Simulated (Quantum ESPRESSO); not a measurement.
Crystal: GdSi2.

```
Gd Si
1.0
     4.05931    0.00000    0.00000
    -2.02965    3.51546    0.00000
     0.00000    0.00000    4.07150
Gd Si
1 2
Direct
  0.00000 0.00000 0.00000
  0.33333 0.66667 0.50000
  0.66667 0.33333 0.50000
```

The cell comes from a database or a generator and needn't be the stable form of this composition.

```yaml
Program: Quantum ESPRESSO 7.5
Task: single point
Functional: PBE
Potentials_or_basis: SSSP 1.3 efficiency PBE
Cutoff: 748 eV
Density_cutoff: 5987 eV
k_mesh: 8 × 8 × 7
Occupations: fermi-dirac, width 0.05 eV
Spin: collinear spin, ferromagnetic start
Starting_moments: "[7.0, 0.0, 0.0] μB"
```

On this cell: pressure 0.5 GPa; largest force under 0.003 eV/Å; net moment 6.68 μB per cell; site moments Gd +6.85; Si -0.05 μB; band gap on the k mesh none (metal or under the smearing width).

The same run follows on a disturbed copy (atoms moved at random, drawn with an rms of 0.05 Å):

```
Gd Si
1.0
     4.05931    0.00000    0.00000
    -2.02965    3.51546    0.00000
     0.00000    0.00000    4.07150
Gd Si
1 2
Direct
  0.98908 0.98816 0.99955
  0.34172 0.66991 0.49588
  0.66329 0.32233 0.49879
```

Task: What does the disturbed cell give?

Result: The energy (extrapolated to zero smearing) moves by +5.8 meV/atom; pressure 0.8 GPa; largest force 0.575 eV/Å; net moment 6.67 μB per cell; site moments Gd +6.85; Si -0.05 μB; band gap on the k mesh none (metal or under the smearing width).

Forces in eV/Å, atoms in the order of the input:
```
Gd   0.164  0.108 -0.078
Si  -0.227 -0.527  0.041
Si   0.063  0.418  0.037
```

Stress tensor (GPa, compression positive):
```
 0.39 -0.38 -0.02
-0.38  2.55 -0.02
-0.02 -0.02 -0.62
```

Caveats: spin-orbit coupling is left out, which moves the levels of the heavy elements; without U or exact exchange the f levels are misplaced, which can shift volumes.

Cost: of two timed runs behind this (PBE single point; inputs of 3 atoms), the shorter took 4.2 min of wall time and the longer 19 min, on 2 threads of Intel Xeon Platinum 8488C (Sapphire Rapids). Launch command of the longer: `OMP_NUM_THREADS=2 pw.x -in pw.in > pw.out`. The hosts were shared, so the times are rough.
